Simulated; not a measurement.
Runs of the program on VO2. The typed cell holds 12 atoms: a = 2.933 Å, b = 7.360 Å, c = 7.415 Å, α = 88.48°, β = 80.02°, γ = 81.12°. The cell comes from a database or a generator and needn't be the stable form of this composition.

| task | level | cell | cutoff (eV) | smearing | points for each segment of the path | gap on the mesh (eV) | pressure (GPa) | moment (μB) | relaxed volume (Å³/atom) | largest force (eV/Å) |
| --- | --- | --- | --- | --- | --- | --- | --- | --- | --- | --- |
| relaxation of cell and atoms | BLYP | relaxed | 420 | fermi-dirac 0.05 eV | - | none | 0.0 | 4.00 | 12.64 | - |
| relaxation of cell and atoms | revPBE | relaxed | 420 | fermi-dirac 0.05 eV | - | - | 0.0 | 4.00 | (b) | 0.01 |
| single point | PBE | as given | 420 | gaussian 0.013 eV | - | none | -7.0 | 4.00 | - | 0.69 |
| relaxation of cell and atoms | RPBE | relaxed | 420 | fermi-dirac 0.05 eV | - | none | 0.0 | 4.00 | 12.52 | - |
| single point | PBE | as given | 420 | gaussian 0.012 eV | - | none | -7.0 | 4.00 | - | 0.69 |
| band structure | r2SCAN | as given | 500 | fermi-dirac 0.05 eV | 10 | none | -10.6 | 4.00 | - | 0.89 |
| relaxation of cell and atoms | PBE | relaxed | 420 | fermi-dirac 0.05 eV | - | none | 0.0 | 4.00 | (a) | 0.01 |

Alike in all rows: potentials or basis built-in PAW; spin collinear, ferromagnetic start; k mesh 9 × 4 × 4.

**Question.** Fill in the values left out.

**Answer.** (a) 12.15; (b) 12.42.

Caveats: semilocal functionals often make such compounds metallic where correlation or magnetic order opens a gap, which also shifts bond lengths (some runs); the plane-wave basis is chosen anew once the cell has moved, so the energies of steps on either side of that aren't comparable (some runs); the PAW data sets come from PBE, with cores solved anew for the run's functional, which leaves a small shift of forces and pressure (some runs); the magnetic or orbital state may not be the lowest (some runs).

A gap of «none» marks a metal or a gap under the smearing width.

Wall-clock times with 12 atoms in the input: PBE single point (2 runs), 82 to 96 s each; r2SCAN band structure, 4.4 min; RPBE cell relaxation, 13 min; PBE cell relaxation, 13 min; revPBE cell relaxation, 13 min; BLYP cell relaxation, 14 min. They ran on 4 threads of Intel Xeon at 2.5 GHz (Skylake/Cascade Lake). Launch command: `dft run input.yaml --threads 4 --pin off --max-ram 11264MiB --backend cpu --events-out ev --progress --plain --runs-dir out`. This isn't a like-for-like benchmark. The hosts were shared, so the times are rough. The program was a development build.
